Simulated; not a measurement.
Perturbing SiP₂O₇

Base: a structure deposited in the COD, ions relaxed with PBE at fixed cell.

```
CELL_PARAMETERS angstrom
4.71580 0.00000 0.00000
-2.35790 4.08400 0.00000
0.00000 0.00000 11.91700
ATOMIC_POSITIONS crystal
Si 0.00000 0.00000 0.01040
Si 0.00000 0.00000 0.51040
P 0.66667 0.33333 0.39118
P 0.33333 0.66667 0.89118
P 0.66667 0.33333 0.12962
P 0.33333 0.66667 0.62962
O 0.94501 0.27345 0.09717
O 0.67155 0.94501 0.59717
O 0.72655 0.67155 0.09717
O 0.05499 0.72655 0.59717
O 0.32845 0.05499 0.09717
O 0.27345 0.32845 0.59717
O 0.66667 0.33333 0.26040
O 0.33333 0.66667 0.76040
O 0.94502 0.27346 0.42363
O 0.67155 0.94502 0.92363
O 0.72654 0.67155 0.42363
O 0.05498 0.72654 0.92363
O 0.32845 0.05498 0.42363
O 0.27346 0.32845 0.92363
```

Sites (sets of like atoms) are named by element and the number of their first atom in this list.

Level of theory: DFT, PBE, plane waves and PAW, scalar-relativistic, 420 eV cutoff, Γ-centred 6×6×2 k-points, Fermi–Dirac smearing 0.02 eV.

Q: Variant: z stretched by 3 %, ions relaxed. What happens to the gradients (10²¹ V/m²)?

A: 

```csv
site,atoms,V_zz base,η base,V_zz variant,η variant
Si,"1, 2",0.23,0.00,-0.029,0.00
P,"3, 4, 5, 6",4.11,0.00,4.27,0.00
O7,"7, 8, 9, 10, 11, …",12.11,0.30,12.47,0.27
O13,"13, 14",15.91,0.00,16.69,0.00
```

The largest change of V_zz is on O13, from 15.91 to 16.69. The whole tensor moves most on O7, by 1.41 along its most changed direction. In per cent, |V_zz| changes by +4 on P, +3 to +5 on O (all sites that start above 0.5). V_zz changes sign on Si (same axis).

The database positions were far from equilibrium, so the relaxed structure may not be the compound's real one.
For the base: At this cell the PBE pressure is 5 GPa (principal stresses up to 8 GPa in size), so with PBE the cell would grow if it were relaxed.

Timing: of two timed runs behind this (inputs of 20 atoms), the shorter needed 42 s of wall time and the longer 50 s, on 4 threads of Intel Xeon Platinum 8259CL (Skylake/Cascade Lake). Launch command: `dft run input.yaml --threads 4 --pin off --max-ram 8192MiB --backend cpu --events-out ev --progress --plain --runs-dir out`. The hosts were shared, so the times are rough. The program was a development build.
